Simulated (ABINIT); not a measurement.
# GaAs (P6_3mc) in ABINIT: a series of runs, part 2 of 2

ABINIT 10.8.3 (patched build). Earlier steps stand in the parts before.

## 3. Equation of state, LDA

run.abi reads:

```
# Datasets: one volume each
ndtset 7
getwfk -1
scalecart1 3*0.9795861087
scalecart2 3*0.9864848297
scalecart3 3*0.9932883884
scalecart4 3*1.0000000000
scalecart5 3*1.0066227096
scalecart6 3*1.0131594038
scalecart7 3*1.0196128224

# Pseudopotentials
pp_dirpath "./"
pseudos "As.hgh, Ga.hgh"

# Structure
acell 7.5467921916 7.5467921915 12.445942596
rprim
     1.0000000000     0.0000000000     0.0000000000
    -0.5000000000     0.8660254038     0.0000000000
     0.0000000000     0.0000000000     1.0000000000
ntypat 2
znucl 33 31
natom 4
typat 1 1 2 2
xred
     0.6666666667     0.3333333333     0.8740159000
     0.3333333333     0.6666666667     0.3740159000
     0.6666666667     0.3333333333     0.4999841000
     0.3333333333     0.6666666667     0.9999841000

# Plane-wave basis
ecut 18.0

# k points
kptopt 1
ngkpt 8 8 4
nshiftk 1
shiftk 0.0 0.0 0.0

# Exchange and correlation
ixc 7

# Bands and occupations
nband 12
occopt 3
tsmear 0.00183747

# SCF cycle
nstep 100
tolvrs 1.0e-10

# Output
iomode 3
prtwf 1
prtden 0
prteig 0
prtebands 0
enunit 1
```

Potentials or basis: HGH LDA.

Launch:

```console
$ abinit run.abi > log 2>&1
```

run.abo:

```text
.Version 10.8.3 of ABINIT
 DATASET    1 : space group P6_3 m c (#186); Bravais hP (primitive hexag.)
================================================================================
 Values of the parameters that define the memory need for DATASET  1.
     intxc =       0    ionmov =       0      iscf =       7    lmnmax =       6
     lnmax =       6     mgfft =      48  mpssoang =       3    mqgrid =    3001
     natom =       4  nloc_mem =       1    nspden =       1   nspinor =       1
    nsppol =       1      nsym =      12    n1xccc =       0    ntypat =       2
    occopt =       3   xclevel =       1
       mpw =        2128          nfft =       43200          nkpt =          30
================================================================================
================================================================================
[... 61 lines left out ...]
 DATASET    7 : space group P6_3 m c (#186); Bravais hP (primitive hexag.)
================================================================================
 Values of the parameters that define the memory need for DATASET  7.
     intxc =       0    ionmov =       0      iscf =       7    lmnmax =       6
     lnmax =       6     mgfft =      50  mpssoang =       3    mqgrid =    3001
     natom =       4  nloc_mem =       1    nspden =       1   nspinor =       1
    nsppol =       1      nsym =      12    n1xccc =       0    ntypat =       2
    occopt =       3   xclevel =       1
       mpw =        2394          nfft =       45000          nkpt =          30
================================================================================
================================================================================

--------------------------------------------------------------------------------
------------- Echo of variables that govern the present computation ------------
--------------------------------------------------------------------------------
 -outvars: echo values of preprocessed input variables --------
            acell      7.5467921916E+00  7.5467921915E+00  1.2445942596E+01 Bohr
              amu      7.49215900E+01  6.97230000E+01
             ecut      1.80000000E+01 Hartree
           enunit           1
           getwfk          -1
              ixc           7
[... 172 lines left out ...]
  However, this does not influence the results obtained hereafter.

   4.60994793E+02                                ecore*ucvol(ha*bohr**3)
--------------------------------------------------------------------------------

================================================================================

--- !BeginCycle
iteration_state: {dtset: 1, }
solver: {iscf: 7, nstep: 100, nline: 4, wfoptalg: 0, }
tolerances: {tolvrs: 1.00E-10, }
...
[... 1112 lines left out ...]
-Cartesian components of stress tensor (GPa)         [Pressure= -7.7021E+00 GPa]
- sigma(1 1)=  7.69367613E+00  sigma(3 2)=  0.00000000E+00
- sigma(2 2)=  7.69367613E+00  sigma(3 1)=  0.00000000E+00
- sigma(3 3)=  7.71897127E+00  sigma(2 1)= -3.03906945E-10

== END DATASET(S) ==============================================================
================================================================================

 -outvars: echo values of variables after computation  --------
            acell      7.5467921916E+00  7.5467921915E+00  1.2445942596E+01 Bohr
           etotal1    -1.7328126741E+01
           etotal2    -1.7327414325E+01
           etotal3    -1.7326142709E+01
           etotal4    -1.7324370021E+01
           etotal5    -1.7322146257E+01
           etotal6    -1.7319546614E+01
           etotal7    -1.7316606322E+01
            fcart1    -0.0000000000E+00  6.3086255947E-29  2.8709708418E-07
                       7.2845733707E-29  2.1028751982E-29  2.8709708418E-07
                      -7.2845733707E-29 -6.3086255946E-29 -2.8709708418E-07
                      -0.0000000000E+00 -2.1028751982E-29 -2.8709708418E-07
            fcart2    -3.6168153158E-29 -1.0440846481E-28  1.2532221880E-04
                      -3.6168153158E-29  6.2645078885E-29  1.2532221880E-04
                       3.6168153158E-29 -6.2645078885E-29 -1.2532221880E-04
                       3.6168153158E-29  1.0440846481E-28 -1.2532221880E-04
            fcart3    -8.9801045762E-30 -1.5553997383E-29  2.4062805886E-04
                      -8.9801045762E-30 -1.5553997383E-29  2.4062805886E-04
[... 66 lines left out ...]
                       1.7639794586E-11  2.3057005159E+00  2.4633095545E+00
                       1.9967952203E+00  1.1528502579E+00  3.2929498736E+00
                       1.7639794586E-11  2.3057005159E+00  6.5860044664E+00
           xangst5     2.0100194151E+00  1.1604852504E+00  5.7944868754E+00
                       1.7756041698E-11  2.3209705008E+00  2.4796233384E+00
                       2.0100194151E+00  1.1604852504E+00  3.3147581244E+00
                       1.7756041698E-11  2.3209705008E+00  6.6296216614E+00
           xangst6     2.0230718549E+00  1.1680210800E+00  5.8321144675E+00
                       1.7871192141E-11  2.3360421600E+00  2.4957252396E+00
                       2.0230718549E+00  1.1680210800E+00  3.3362831307E+00
                       1.7871192141E-11  2.3360421600E+00  6.6726723586E+00
           xangst7     2.0359580103E+00  1.1754609053E+00  5.8692626950E+00
                       1.7985227984E-11  2.3509218106E+00  2.5116220073E+00
                       2.0359580103E+00  1.1754609053E+00  3.3575339147E+00
                       1.7985227984E-11  2.3509218106E+00  6.7151746023E+00
             xred      6.6666666667E-01  3.3333333333E-01  8.7401590000E-01
                       3.3333333333E-01  6.6666666667E-01  3.7401590000E-01
                       6.6666666667E-01  3.3333333333E-01  4.9998410000E-01
                       3.3333333333E-01  6.6666666667E-01  9.9998410000E-01
 Calculation completed.
```

What came out:

- Equilibrium volume: 21.11 Å³/atom (rough: see the caveat)
- Bulk modulus at fixed shape and positions: 77 GPa (rough)

Energy against volume, from the lowest point:
```csv
volume (Å³/atom),energy (meV/atom)
21.377,0.00
21.832,4.85
22.287,13.50
22.742,25.56
23.197,40.68
23.652,58.37
24.106,78.37
```

Caveat: pressures at fixed basis lie under the slope of the energies; the minimum lies near or beyond the end of the volumes run; the cell was scaled at fixed shape and fractional positions, which overstates the stiffness of a crystal with free parameters, most of all of layers and chains; HGH potentials are hard and often keep d shells in the core, so these values are rough.
